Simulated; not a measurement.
## Property card for TaNi$_{2}$

Level of theory: DFT PBE, scalar-relativistic, plane waves, PAW.

Settings: cutoff 420 eV, Γ-centred mesh 18×18×18 on the computed 3-atom cell, Gaussian smearing of 0.10 eV; no spin polarisation.

The structure is relaxed at this level of theory with its symmetry kept. Whether it is the stable form of this composition wasn't checked.

The structure is tetragonal, space group I4/mmm (No. 139). The conventional cell has a = 3.175 Å, b = 3.175 Å, c = 7.898 Å, α = 90.00°, β = 90.00°, γ = 90.00°. Ta (site symmetry 4/mmm) has 10 Ni at 2.60 to 2.64 Å as nearest neighbours. Ni (site symmetry 4mm) has 5 Ta at 2.60 to 2.64 Å and 5 Ni at 2.61 to 2.62 Å as nearest neighbours.

```json
{"Volume per atom": "13.27 Å³", "Formation energy from the elements' standard states (uncorrected)": "-0.345 eV/atom", "Kohn–Sham band gap": "none (metal)", "Density of states at the Fermi level": "1.32 states/eV per cell", "Löwdin character within 0.5 eV of the Fermi level": "Ta 5d 44 %, Ni 3d 39 %, unprojected 9 %", "Bulk modulus": "213 GPa", "Its pressure derivative": "4.5", "Bader charges (e)": "Ta (1 in the cell) 1.17, Ni (2 in the cell) -0.58"}
```

Spin-orbit coupling is left out, which matters for the bands of heavy elements.

A ferromagnetic start lost its moments in a first run, so spin was left out; other magnetic orders weren't tried.

Cost: 9 runs of about 7.7 core-minutes in all, on AMD EPYC 9R45 (Zen 5) (shared hosts).